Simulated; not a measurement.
# ThTi2O6 (C2/m): the equilibrium volume

At what volume is ThTi2O6 (C2/m) free of pressure?

Computed with an electronic-structure code (DFT PBE, scalar-relativistic, plane waves, PAW, unless a step's input says otherwise).

3 further runs of the same task are left out: 1 that didn't finish, 2 set aside as unsound or not needed.

## (1) The starting structure

It takes space group C2/m (No. 12, monoclinic). The conventional cell has a = 9.919 Å, b = 3.862 Å, c = 7.106 Å, α = 90.00°, β = 118.84°, γ = 90.00°. Th (site symmetry 2/m) is surrounded by 6 O at 2.37 to 2.38 Å. Around Ti (site symmetry m) lie 6 O at 1.85 to 2.22 Å. O (site symmetry m) is surrounded by 3 Ti at 1.96 to 2.22 Å. O (site symmetry m) has 2 Ti at 1.85 to 2.08 Å and 1 Th at 2.37 Å as nearest neighbours. O (site symmetry m) has 1 Ti at 1.85 Å and 2 Th at 2.38 Å as nearest neighbours.

As a file:

```
CELL_PARAMETERS angstrom
4.95963 -1.93093 0.00000
4.95963 1.93093 0.00000
-3.42753 0.00000 6.22436
ATOMIC_POSITIONS crystal
Th 0.00000 0.00000 0.00000
Ti 0.82200 0.82200 0.39450
Ti 0.17800 0.17800 0.60550
O 0.29800 0.29800 0.41100
O 0.70200 0.70200 0.58900
O 0.97400 0.97400 0.31400
O 0.02600 0.02600 0.68600
O 0.66000 0.66000 0.11700
O 0.34000 0.34000 0.88300
```

## (2) The first run (PBE, 6×6×4 mesh)

input.yaml reads:

```yaml
crystal:
  lattice:
    - [4.9596274, -1.93093211, 0.0]
    - [4.9596274, 1.93093211, 0.0]
    - [-3.42752568, 0.0, 6.22435764]
  atoms:
    - { symbol: Th, position: [0.0, 0.0, 0.0] }
    - { symbol: Ti, position: [0.822, 0.822, 0.3945] }
    - { symbol: Ti, position: [0.178, 0.178, 0.6055] }
    - { symbol: O, position: [0.298, 0.298, 0.411] }
    - { symbol: O, position: [0.702, 0.702, 0.589] }
    - { symbol: O, position: [0.974, 0.974, 0.314] }
    - { symbol: O, position: [0.026, 0.026, 0.686] }
    - { symbol: O, position: [0.66, 0.66, 0.117] }
    - { symbol: O, position: [0.34, 0.34, 0.883] }
basis:
  ecutwfc: 420
kpoints:
  mp_grid: { grid: [6, 6, 4] }
hamiltonian:
  xc: pbe
scf:
  occupations: { method: gaussian, width: 0.1 }
output:
  forces: true
  stress: true
  eigenvalues: true
```

Command:

```
$ dft run input.yaml --threads 8 --pin off --max-ram 14336MiB --backend cpu --events-out ev --progress --plain --runs-dir out
```

The log of the run, shortened:

```text
Warning: RAYON_NUM_THREADS=8 ignored (pool sized by the plan → 8); use --threads N
[...]
Pseudopotentials: kind: paw
Pseudopotential: Th, paw, valence charge 12, recommended cutoff 420 eV (normal), Th.paw
Pseudopotential: Ti, paw, valence charge 12, recommended cutoff 420 eV (normal), Ti.paw
Pseudopotential: O, paw, valence charge 6, recommended cutoff 420 eV (normal), O.paw
Functional definition: PBE
[...]
Crystal: 9 atoms, lattice volume = 119.218 Å³
Basis set: ecut = 420 eV, 2335 PW (Γ), exchange–correlation on 72×72×96 points (8 copies of the dense FFT grid, shifted against one another)
Bands: 45, of which v1, the nominal top of the filled ones, is band 36 counted from 1 (35 counted from 0)
Symmetry: 4 space group operations
Space group: C2/m (ITA 12), of the structure as read, at distance tolerance 4.9e-5 Å
k-points: 47 of 144
[...]
SCF iter   1: F=—  HF=-21652.448626 eV  |F-HF|=—  |Δ(HF+E_count)|=         —  Δρ=2.48e-3  dr2=2.34e-3  ethr=1.77e-3  ⟨swp⟩=4.7  Hψ=8170  notcnv=0
[...]
SCF iter   8: F=-21652.452954 eV  HF=-21652.452954 eV  |F-HF|=1.09e-8  |Δ(HF+E_count)|=   2.04e-7  Δρ=4.49e-6  dr2=3.30e-8  ethr=1.39e-10  ⟨swp⟩=6.3  Hψ=7980  notcnv=0
[...]
SCF converged after 8 iterations
Free energy (F): -21652.452954 eV
[...]
E sigma→0 (E₀):  -21652.452954 eV
Fermi energy:    9.637900 eV
[...]
--- Forces (eV/Å), atoms counted from 1 ---
  atom   1  Th     0.00000000     0.00000000     0.00000000
  atom   2  Ti     0.84322287    -0.00000000     0.50178473
  atom   3  Ti    -0.84322287     0.00000000    -0.50178473
  atom   4  O     -1.26789282    -0.00000000     0.24147685
  atom   5  O      1.26789282     0.00000000    -0.24147685
  atom   6  O      0.84802891     0.00000000    -0.92631371
  atom   7  O     -0.84802891    -0.00000000     0.92631371
  atom   8  O     -0.91177917     0.00000000    -0.86282098
[...]
--- Stress (GPa, compression-positive) ---
       -3.647248      -0.000000       2.231839
       -0.000000      -0.926174      -0.000000
        2.231837      -0.000000       0.834671
  P = ⅓ Tr σ = -1.2463 GPa (-12.463 kbar)
--- Band table (eV; the first three rows and the last of 47) ---
[...]
```

It took 3.8 s on 8 threads of Intel Xeon Platinum 8259CL at 2.50GHz (Skylake/Cascade Lake), shared host; peak memory 0.78 GiB.

Result: volume 13.246 Å³/atom, pressure -1.25 GPa, mesh gap 3.10 eV.

## (3) Relaxing cell and atoms (PBE, 6×6×4 mesh)

Changes to input.yaml since step 2:

```diff
@@ -27 +27,6 @@
   eigenvalues: true
+relax:
+  adjacent_minimum: "off"
+  f_tol: 0.05
+  max_steps: 80
+  cell: { stress_tol: 0.5 }
```

Command:

```
$ dft run input.yaml --threads 8 --pin off --max-ram 14336MiB --backend cpu --events-out ev --progress --plain --runs-dir out
```

The log of the run:

```text
Warning: RAYON_NUM_THREADS=8 ignored (pool sized by the plan → 8); use --threads N
Engine: dft, x86_64-unknown-linux-gnu
[... 5 set-up lines as earlier in the session ...]
  parameter kappa = 0.804
  parameter beta = 0.06672455060314922
  exchange = pbe_x(kappa = kappa, mu = beta*pi^2/3)
  correlation = pbe_c(beta = beta)
Crystal: 9 atoms, lattice volume = 119.218 Å³
Basis set: ecut = 420 eV, 2335 PW (Γ), exchange–correlation on 72×72×96 points (8 copies of the dense FFT grid, shifted against one another)
Bands: 45, of which v1, the nominal top of the filled ones, is band 36 counted from 1 (35 counted from 0)
[... 2 set-up lines as earlier in the session ...]
k-points: 47 of 144
Non-local potential: Th, projectors of the file, l = 0: 3, l = 1: 2, l = 2: 2, l = 3: 3
Non-local potential: Ti, projectors of the file, l = 0: 3, l = 1: 2, l = 2: 3, l = 3: 1
Non-local potential: O, projectors of the file, l = 0: 2, l = 1: 2, l = 2: 1
PAW form: soft (Blöchl's): semilocal exchange-correlation on the pseudo side does not see the compensation charge
PAW one-centre angular grid: Th, 590 points (default); XC on 64 Gauss nodes
PAW one-centre angular grid: Ti, 590 points (default); XC on 64 Gauss nodes
PAW one-centre angular grid: O, 110 points (default); XC on 64 Gauss nodes
Initial density: superposition of atomic densities (neutral atoms: chi_scale 0, normalization atom), corrected by the library's trained network
Initial wavefunctions: pseudopotential atomic-orbital guess
Functional: x = pbe(κ = 0.804, μ = 0.2195149727645171), c = pbe(β = 0.06672455060314922)
SCF iter   1: F=—  HF=-21652.448626 eV  |F-HF|=—  |Δ(HF+E_count)|=         —  Δρ=2.48e-3  dr2=2.34e-3  ethr=1.77e-3  ⟨swp⟩=4.7  Hψ=8170  notcnv=0
preconditioner: auto → Resta (q_TF=auto, 2.508 Å⁻¹)  ε∞=6.3  [insulator: Δε(μ)=3.093 eV  Ē_g=10.870 eV  σ=0.100 eV  W_gap=1.00  n_scr=32 (ndim 8)  ℏωp=25.0 eV  f_vac=0.081  D(μ)=0.00/eV (n_scr^D=0)  ε∞_Penn≈6.3]
SCF iter   2: F=—  HF=-21652.451492 eV  |F-HF|=—  |Δ(HF+E_count)|=   2.87e-3  Δρ=1.34e-3  dr2=5.68e-4  ethr=3.25e-6  ⟨swp⟩=2.0  Hψ=4185  notcnv=0
SCF iter   3: F=—  HF=-21652.452834 eV  |F-HF|=—  |Δ(HF+E_count)|=   1.34e-3  Δρ=5.77e-4  dr2=2.82e-4  ethr=7.89e-7  ⟨swp⟩=2.0  Hψ=3243  notcnv=0
SCF iter   4: F=—  HF=-21652.452898 eV  |F-HF|=—  |Δ(HF+E_count)|=   6.36e-5  Δρ=1.19e-4  dr2=1.40e-5  ethr=3.92e-7  ⟨swp⟩=2.0  Hψ=3071  notcnv=0
SCF iter   5: F=—  HF=-21652.452951 eV  |F-HF|=—  |Δ(HF+E_count)|=   5.32e-5  Δρ=5.99e-5  dr2=4.74e-6  ethr=1.95e-8  ⟨swp⟩=2.0  Hψ=3107  notcnv=0
SCF iter   6: F=—  HF=-21652.452954 eV  |F-HF|=—  |Δ(HF+E_count)|=   3.05e-6  Δρ=3.96e-5  dr2=2.28e-6  ethr=6.59e-9  ⟨swp⟩=2.4  Hψ=3278  notcnv=0
SCF iter   7: F=—  HF=-21652.452954 eV  |F-HF|=—  |Δ(HF+E_count)|=   3.13e-7  Δρ=1.39e-5  dr2=2.52e-7  ethr=3.17e-9  ⟨swp⟩=2.0  Hψ=2780  notcnv=0
SCF iter   8: F=-21652.452954 eV  HF=-21652.452954 eV  |F-HF|=1.40e-8  |Δ(HF+E_count)|=   2.04e-7  Δρ=4.20e-6  dr2=2.96e-8  ethr=1.39e-10  ⟨swp⟩=11.3  Hψ=9132  notcnv=0
SCF 1 converged in 8 iterations: F = -21652.452954 eV  dr2 = 2.96e-8
relax step   1: F+E_penalty+E_count = -21652.45295431 eV  Δ(F+E_penalty+E_count) = +0.000e0 eV  max|allowed force component| = 1.268e0 eV/Å  Δτ_max = 0.0000 Å  P = -1.246 GPa  Ω = 119.218 Å³  (8 SCF iters, dr2 threshold 1.00e-7 eV, accepted)
[... 16 lines left out ...]
relax step   2: F+E_penalty+E_count = -21652.54112293 eV  Δ(F+E_penalty+E_count) = -8.817e-2 eV  max|allowed force component| = 9.894e-1 eV/Å  Δτ_max = 0.1051 Å  P = +6.353 GPa  Ω = 114.309 Å³  energy of the carried Pulay correction = +1.834e-2 eV  (9 SCF iters, dr2 threshold 9.00e-7 eV, accepted)
[... 13 lines left out ...]
relax step   3: F+E_penalty+E_count = -21652.75018893 eV  Δ(F+E_penalty+E_count) = -2.091e-1 eV  max|allowed force component| = 3.342e-1 eV/Å  Δτ_max = 0.0612 Å  P = +0.260 GPa  Ω = 118.153 Å³  energy of the carried Pulay correction = +3.911e-3 eV  (8 SCF iters, dr2 threshold 9.00e-7 eV, accepted)
[... 12 lines left out ...]
relax step   4: F+E_penalty+E_count = -21652.77134115 eV  Δ(F+E_penalty+E_count) = -2.115e-2 eV  max|allowed force component| = 2.568e-1 eV/Å  Δτ_max = 0.0588 Å  P = +0.547 GPa  Ω = 117.666 Å³  energy of the carried Pulay correction = +5.714e-3 eV  (7 SCF iters, dr2 threshold 9.00e-7 eV, accepted)
[... 11 lines left out ...]
relax step   5: F+E_penalty+E_count = -21652.77893525 eV  Δ(F+E_penalty+E_count) = -7.594e-3 eV  max|allowed force component| = 3.644e-2 eV/Å  Δτ_max = 0.0217 Å  P = -0.101 GPa  Ω = 118.153 Å³  energy of the carried Pulay correction = +3.911e-3 eV  (6 SCF iters, dr2 threshold 9.00e-7 eV, accepted)
[... 10 lines left out ...]
relax step   6: F+E_penalty+E_count = -21652.77487660 eV  Δ(F+E_penalty+E_count) = +4.059e-3 eV  max|allowed force component| = 3.690e-2 eV/Å  Δτ_max = 0.0000 Å  P = -0.142 GPa  Ω = 118.153 Å³  stress off target by 4.01e-1 GPa  SCF on the basis re-selected at this cell (its energy is not comparable with the rows above)  (6 SCF iters)
basis re-selected at this cell: Δ(F+E_penalty+E_count) = +4.059e-3 eV, ΔP = -0.041 GPa vs the last step (what re-selecting the basis moved, of the pressure what is left beyond the Pulay correction that the steps carried, after the strain that the cell walked since its last selection, with what the two solves' SCF thresholds leave and, on support functions, any second-order correction that the steps lacked; it is no measure of the basis error at this ecutwfc). This SCF's stress stands 4.01e-1 GPa from its target on what of the cell is left free (relax.cell.stress_tol is 5.00e-1 GPa) and its largest allowed force component is 3.69e-2 eV/Å (relax.f_tol is 5.00e-2 eV/Å): within both
SCF converged after 6 iterations
Free energy (F): -21652.774877 eV
Harris-Foulkes:  -21652.774877 eV  (|F-HF|=5.41e-9)
Internal energy: -21652.774877 eV  (E = F + TS)
E sigma→0 (E₀):  -21652.774877 eV
Fermi energy:    9.644422 eV
--- Per-component energies (eV) ---
  E_band       = -453.415104
  E_kinetic    = 1825.106541
  E_local      = -4997.328395  (includes V_loc(G=0)·N_el)
  E_nonlocal   = 451.089023
  E_hartree    = 1926.540084
  E_xc         = -1030.797703
  E_vxc        = -991.607479  (∫ρ·V_xc dr)
  E_paw        = -15086.594785  (= ΣΔE_a)
  E_vpaw       = -593.770237  (= ΣTr[D̂ρ^β])
  E_aug_tail   = 0.014939  (compensation charges beyond the density's cutoff)
  E_ewald      = -4740.804580
  E_smearing   = -0.000000  (= −TS)
  E_closure    = 0.000000  (closes the sum)
  Σ components = -21652.774877   (vs F -21652.774877, Δ=0.00e0)
--- Forces (eV/Å), atoms counted from 1 ---
  atom   1  Th     0.00000000     0.00000000     0.00000000
  atom   2  Ti     0.03512245    -0.00000000     0.01498837
  atom   3  Ti    -0.03512245     0.00000000    -0.01498837
  atom   4  O      0.00948592    -0.00000000    -0.01207637
  atom   5  O     -0.00948592     0.00000000     0.01207637
  atom   6  O     -0.03049176    -0.00000000     0.03689865
  atom   7  O      0.03049176     0.00000000    -0.03689865
  atom   8  O      0.00320575    -0.00000000     0.02804021
  atom   9  O     -0.00320575     0.00000000    -0.02804021
  max |Σ_I F_I| component: 3.47e-18 eV/Å
--- Stress (GPa, compression-positive) ---
       -0.171992      -0.000000      -0.240824
       -0.000000      -0.108345      -0.000000
       -0.240824      -0.000000      -0.147154
  P = ⅓ Tr σ = -0.1425 GPa (-1.425 kbar)
--- Band table (eV; the first three rows and the last of 47) ---
  k-point 0: bands = ["-47.9699", "-47.9421", "-28.2952", "-24.3659", "-24.2257", "-24.2153", "-24.2054", "-24.1654", "-24.1468", "-9.2080", "-8.9878", "-8.9778", "-8.0511", "-7.9292", "-7.8790", "-6.2875", "-5.0390", "-4.6530", "4.1868", "4.3695", "4.3881", "4.8880", "5.0630", "5.1658", "5.3199", "5.5768", "6.3176", "6.5529", "6.6039", "6.8792", "7.2520", "7.3044", "7.4578", "7.5255", "7.8245", "8.0959", "11.3379", "11.4360", "11.8331", "12.0770", "12.4648", "12.4796", "13.2804", "13.4734", "13.5427"]
[... 3 lines left out ...]
--- Relaxed structure (5 steps of the walk, 5 accepted, 1 SCFs on fresh bases) ---
  F+E_penalty+E_count = -21652.77487660 eV   max|allowed force component| = 3.690e-2 eV/Å   (the final SCF, on the basis selected at the relaxed cell)
  cell:  # Å, volume = 118.1533 Å³
    - [4.970675914016256, -1.921405201303913, -0.0005553630137383556]
    - [4.970675914016256, 1.921405201303913, -0.0005553630137383509]
    - [-3.4358581292348145, 7.670292228997798e-18, 6.185979769783657]
  atoms:
    - { symbol: Th, position: [-1.2144753863359306e-19, -1.2144753863359297e-19, -9.746640797201767e-34] }
    - { symbol: Ti, position: [0.8228754827501507, 0.8228754827501507, 0.3918343178231979] }
    - { symbol: Ti, position: [0.1771245172498492, 0.1771245172498492, 0.6081656821768021] }
    - { symbol: O, position: [0.2787328775825336, 0.2787328775825336, 0.404941938068203] }
    - { symbol: O, position: [0.7212671224174664, 0.7212671224174664, 0.595058061931797] }
    - { symbol: O, position: [0.9750709954311682, 0.9750709954311682, 0.31021088634473043] }
    - { symbol: O, position: [0.024929004568832097, 0.024929004568832097, 0.6897891136552695] }
    - { symbol: O, position: [0.6545212265066971, 0.6545212265066971, 0.10929314591364578] }
    - { symbol: O, position: [0.345478773493303, 0.345478773493303, 0.8907068540863543] }
```

It took 26 s on 8 threads of Intel Xeon Platinum 8259CL at 2.50GHz (Skylake/Cascade Lake), shared host; peak memory 0.83 GiB.

The steps of the relaxation:

| step | energy from step 1 (meV/atom) | largest force component (eV/Å) | pressure (GPa) | volume (Å³/atom) |
| --- | --- | --- | --- | --- |
| 1 | 0.0 | 1.268 | -1.25 | 13.246 |
| 2 | -9.8 | 0.989 | 6.35 | 12.701 |
| 3 | -33.0 | 0.334 | 0.26 | 13.128 |
| 4 | -35.4 | 0.257 | 0.55 | 13.074 |
| 5 | -36.2 | 0.036 | -0.10 | 13.128 |
| 6 | -35.8 | 0.037 | -0.14 | 13.128 |

Step 1 is the start. Step 6 repeats the geometry before it on a plane-wave basis chosen anew for the final cell, which shifts the energy by +0.5 meV/atom.

This gives: volume 13.128 Å³/atom, pressure -0.14 GPa, mesh gap 3.05 eV.

[end of part 1 of 2]
